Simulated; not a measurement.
**Bi2O3: axial (c/a) deformation path**

All numbers below come from an electronic-structure code, DFT LDA, scalar-relativistic, plane waves, PAW. Settings: plane waves to 420 eV, k-mesh 9×9×6 (Γ-centred), Gaussian smearing 0.05 eV. Spin–orbit coupling is left out, which can shift energies with elements as heavy as these. No spin polarisation. Energies are free energies at this smearing, counted from the undisturbed cell; pressure is positive in compression.

The undisturbed cell (as given, not relaxed at this level; it stands at -4.3 GPa, and it needn't be the usual structure):

```
CELL_PARAMETERS angstrom
3.85352 0.00000 0.00000
-1.92676 3.33725 0.00000
0.00000 0.00000 5.92726
ATOMIC_POSITIONS crystal
Bi 0.66667 0.33333 0.75648
Bi 0.33333 0.66667 0.24352
O 0.66667 0.33333 0.36848
O 0.33333 0.66667 0.63152
O 0.00000 0.00000 0.00000
```

At fixed volume and fractional coordinates, lengths along (0.000, 0.000, 1.000) are scaled against those across it; ρ is that ratio over its starting value.

```csv
ρ,ΔE (meV/atom)
0.800,192.4
0.850,93.5
0.920,23.0
0.960,5.7
1.000,0.0
1.050,5.1
1.100,20.5
1.200,74.2
1.300,151.3
```

Q: Predict the pressure (GPa) at each point.

A:
```csv
ρ,pressure (GPa)
0.800,1.0
0.850,-2.2
0.920,-4.2
0.960,-4.4
1.000,-4.3
1.050,-3.7
1.100,-2.7
1.200,-0.2
1.300,2.6
```

Run times: 9 of the runs behind this (LDA single point; inputs of 5 atoms) took 8.5 to 13 s of wall time each (median 10 s), on one thread (processor not recorded). Launch command: `dft run input.yaml --threads 1 --pin off --max-ram 1228MiB --backend cpu --events-out ev --progress --plain --runs-dir out`. The program was a development build.
